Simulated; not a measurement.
## NbB2 under changes of volume

One of the cells (9.089 Å³/atom); the others are scaled copies at fixed shape and fractional positions:

```
Nb B
1.0
     3.08600    0.00000    0.00000
    -1.54300    2.67255    0.00000
     0.00000    0.00000    3.30600
Nb B
1 2
Cartesian
  0.0000 0.0000 0.0000
  1.5430 0.8909 1.6530
  0.0000 1.7817 1.6530
```

- Program: an electronic-structure code
- Functional: LDA
- Potentials or basis: built-in PAW
- Cutoff: 420 eV (not typed: the program's choice for these potentials)
- k mesh: 10 × 10 × 8
- Occupations: fermi-dirac, width 0.05 eV
- Spin: no spin polarisation

```tsv
volume (Å³/atom)	energy over the lowest point (meV/atom)	pressure (GPa)
8.543	?	?
8.725	5.12	8.0
8.907	0.00	1.2
9.089	2.28	-5.0
9.271	11.25	-10.6
9.452	26.25	-15.7
9.634	46.71	-20.3
```

Task: What does the run at 8.543 Å³/atom give?

Result: Energy over the lowest point 18.39 meV/atom; pressure 15.6 GPa.

Worked out: A Birch-Murnaghan fit of order 3 (a polynomial in V^(-2/3)) to the other rows has its minimum at 8.94 Å³/atom with B0 = V·E''(V) = 315 GPa and B' = 4.0 at fixed shape and positions, which overstates the stiffness. It gives 18.48 meV/atom at 8.543 Å³/atom, against the run's 18.39, and -dE/dV = 15.6 GPa, against 15.6.

Energies are extrapolated to zero smearing.

Caveats: the PAW data sets come from PBE, with cores solved anew for the run's functional, which leaves a small shift of forces and pressure.

Cost: 7 timed runs behind this (LDA single point; inputs of 3 atoms) took 0.83 to 0.94 s of wall time each (median 0.85 s), on 2 threads of Arm Neoverse V2. Launch command: `dft run input.yaml --threads 2 --pin off --max-ram 5632MiB --backend cpu --events-out ev --progress --plain --runs-dir out`. The hosts were shared, and the program was a development build.
